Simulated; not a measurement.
Crystal: ZrGeSe.

```
CELL_PARAMETERS angstrom
3.69000 0.00000 0.00000
0.00000 3.69000 0.00000
0.00000 0.00000 8.24000
ATOMIC_POSITIONS crystal
Zr 0.50000 0.00000 0.73200
Zr 0.00000 0.50000 0.26800
Se 0.50000 0.00000 0.38200
Se 0.00000 0.50000 0.61800
Ge 0.50000 0.50000 0.00000
Ge 0.00000 0.00000 0.00000
```

```yaml
Program: an electronic-structure code
Task: relaxation of cell and atoms
Functional: r2SCAN
Dispersion: D4
Potentials_or_basis: built-in PAW
Cutoff: "500 eV (not typed: the program's choice for these potentials)"
k_mesh: 7 × 7 × 4
Occupations: fermi-dirac, width 0.05 eV
Spin: no spin polarisation
```

At the start: volume 18.70 Å³/atom.

Q: How do energy, volume and symmetry change on relaxing?

A: It ends after 7 steps and the volume is 19.11 Å³/atom (+2.2 %); space group P4/nmm (No. 129, to 0.05 Å).

The path:
| step | energy change (eV) | largest force (eV/Å) | volume (Å³) |
| --- | --- | --- | --- |
| 1 | 0.0000 | 0.5565 | 112.20 |
| 2 | -0.0411 | 0.1205 | 115.42 |
| 3 | -0.0431 | 0.1196 | 114.90 |
| 4 | -0.0452 | 0.0176 | 114.72 |
| 5 | -0.0455 | 0.0025 | 114.64 |
| 6 | -0.0455 | 0.0003 | 114.68 |
| 7 | -0.0464 | 0.0002 | 114.68 |

Final structure:
```xyz
6
Lattice="3.7151 0.0000 0.0000 0.0000 3.7151 0.0000 0.0000 0.0000 8.3089" Properties=species:S:1:pos:R:3 pbc="T T T"
Zr    1.8575    0.0000    6.1292
Zr    0.0000    1.8575    2.1797
Se    1.8575    0.0000    3.1426
Se    0.0000    1.8575    5.1663
Ge    1.8575    1.8575    0.0000
Ge    0.0000    0.0000    0.0000
```

Caveat: the plane-wave basis is chosen anew once the cell has moved, so the energies of steps on either side of that aren't comparable; pairwise dispersion overbinds metals, which lowers pressure and volume; the PAW data sets come from PBE, with cores solved anew for the run's functional, which leaves a small shift of forces and pressure.

The r2SCAN+D4 cell relaxation behind this (6 atoms in its input) took 2.3 min of wall time on 2 threads of Arm Neoverse V1, with a peak memory of 0.77 GiB. The command was `dft run input.yaml --threads 2 --pin off --max-ram 5632MiB --backend cpu --events-out ev --progress --plain --runs-dir out`. The host was shared, and the program was a development build.
